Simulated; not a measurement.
Starting structure of a cell relaxation (symmetry kept):

Space group P2/m (No. 10). a = 5.170 Å, b = 3.180 Å, c = 7.740 Å, α = 90.00°, β = 104.50°, γ = 90.00°
```tsv
atom	site	symmetry	x	y	z
Li	2n	m	0.2630	0.5000	0.3360
Li	1e	2/m	0.5000	0.5000	0.0000
Sn	2m	m	0.2340	0.0000	0.6600
Sn	1a	2/m	0.0000	0.0000	0.0000
```

All numbers below come from DFT PBE, scalar-relativistic, plane waves, PAW.

Cutoff 420 eV; k points 8×12×6 on the computed 6-atom cell (Γ-centred); Gaussian smearing, width 0.10 eV; no spin polarisation.

**Question.** What does it relax to?

**Answer.** The volume rises by 0.32 Å³/atom to 20.85 Å³/atom, and the energy falls by 6.1 meV/atom. Final structure:
```xyz
6
Lattice="5.1620 0.0000 -0.0484 0.0000 3.2527 0.0000 -2.0051 0.0000 7.4696" Properties=species:S:1:pos:R:3 pbc="T T T"
Li    0.6953    1.6263    2.4435
Li    2.4616    1.6263    4.9777
Li    2.5810    1.6263   -0.0242
Sn   -0.0473    0.0000    4.9225
Sn    3.2042    0.0000    2.4987
Sn    0.0000    0.0000    0.0000
```

Course of the relaxation (steps run on the plane waves of an earlier cell, and the basis is chosen afresh near the end, so energy and pressure can step there; trial steps that raised the energy were taken back; energies are free energies):

```tsv
step	E − E_final (meV/atom)	largest force component (eV/Å)	P (GPa)	V (Å³/atom)
1	6.1	0.222	1.00	20.53
2	5.0	0.253	-0.75	21.22
3	0.2	0.017	-0.12	20.92
4	0.0	0.006	0.01	20.84
5	0.0	0.002	-0.02	20.85
6	0.0	0.002	-0.02	20.85
```

Cost: 1 run of about 5 core-minutes, on Arm Neoverse V1 (shared hosts).